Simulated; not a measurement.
**YAs: response to strain**

YAs is deformed so: equal xy, yz and zx engineering shear strains of -3 %. What stress and forces result, by LAPW, PAW and all-electron datasets made for the crystal?

Program: an electronic-structure code. Level of theory: DFT PBE, scalar-relativistic. These are calculated values, not measurements.

## 1. Starting point

Symmetry: Fm-3m, No. 225, cubic system. The conventional cell has a = 5.786 Å, b = 5.786 Å, c = 5.786 Å, α = 90.00°, β = 90.00°, γ = 90.00°. Y (site symmetry m-3m) has 6 As at 2.89 Å in its first shell of neighbours. As (site symmetry m-3m) has 6 Y at 2.89 Å in its first shell of neighbours.

Coordinates:

```cif
data_structure
_symmetry_space_group_name_H-M 'Fm-3m'
_symmetry_Int_Tables_number 225
_cell_length_a 5.7860
_cell_length_b 5.7860
_cell_length_c 5.7860
_cell_angle_alpha 90.000
_cell_angle_beta 90.000
_cell_angle_gamma 90.000
_cell_volume 193.70
loop_
_atom_site_label
_atom_site_type_symbol
_atom_site_symmetry_multiplicity
_atom_site_Wyckoff_symbol
_atom_site_fract_x
_atom_site_fract_y
_atom_site_fract_z
_atom_site_occupancy
Y1 Y 4 a 0.00000 0.00000 0.00000 1
As1 As 4 b 0.50000 0.00000 0.00000 1
```

The file gives the conventional cell by its symmetry; the runs use the cell typed in the input.

Atoms are numbered in the order of the input: Y1, As2.

## 2. After the deformation

Space group Fm-3m before, R-3m after.

## 3. Full-potential LAPW

The input, input.yaml:

```yaml
crystal:
  lattice:
    - [-0.08679, 2.849605, 2.849605]
    - [2.849605, -0.08679, 2.849605]
    - [2.849605, 2.849605, -0.08679]
  atoms:
    - { symbol: "Y", position: [0.0, 0.0, 0.0] }
    - { symbol: As, position: [0.5, 0.5, 0.5] }
kpoints:
  mp_grid: { grid: [12, 12, 12] }
scf:
  occupations: { method: fermi_dirac, width: 0.05 }
hamiltonian:
  xc: pbe
  pseudopotentials: { kind: all_electron, lapw: { basis_error: 0.00025 } }
output:
  forces: true
  stress: true
  eigenvalues: true
```

On the command line:

```console
> dft run input.yaml --threads 1 --pin off --max-ram 2048MiB --backend cpu --events-out ev --progress --plain --runs-dir out
```

## 4. Frozen-core PAW

input.yaml, as its differences from that of step 3:

```diff
@@ -14,3 +14,3 @@
   xc: pbe
-  pseudopotentials: { kind: all_electron, lapw: { basis_error: 0.00025 } }
+  pseudopotentials: { kind: paw }
 output:
@@ -19 +19,2 @@
   eigenvalues: true
+  efg: { contact_densities: true }
```

## 5. All-electron PAW on datasets made for the crystal

input.yaml, as its differences from that of step 4:

```diff
@@ -14,3 +14,3 @@
   xc: pbe
-  pseudopotentials: { kind: paw }
+  pseudopotentials: { kind: all_electron, datasets: crystal }
 output:
```

(Steps that only read results are left out.)

**Question.** What will these runs give? Wanted: pressure; largest shear or deviatoric stress.

As calculated:

| quantity | value |
| --- | --- |
| pressure | LAPW 1.61, PAW 1.61, crystal datasets 1.61 GPa |
| largest shear or deviatoric stress (LAPW) | 1.10 GPa |

**Reading.** The largest part of the stress beyond the pressure is 1.10 GPa in size; the atoms are carried along and not relaxed. No run of the undeformed cell stands beside it, so pressure and stress hold what the given cell had before the change, as far as its symmetry allows. PAW: stress within 0.01 GPa of LAPW. Crystal datasets: stress within 0.01 GPa of LAPW.

Cost: 3 timed runs behind this (inputs of 2 atoms) needed 9.5 to 79 s of wall time each, on one thread of Arm Neoverse V1. The hosts were shared, so the times are rough. The program was a development build.
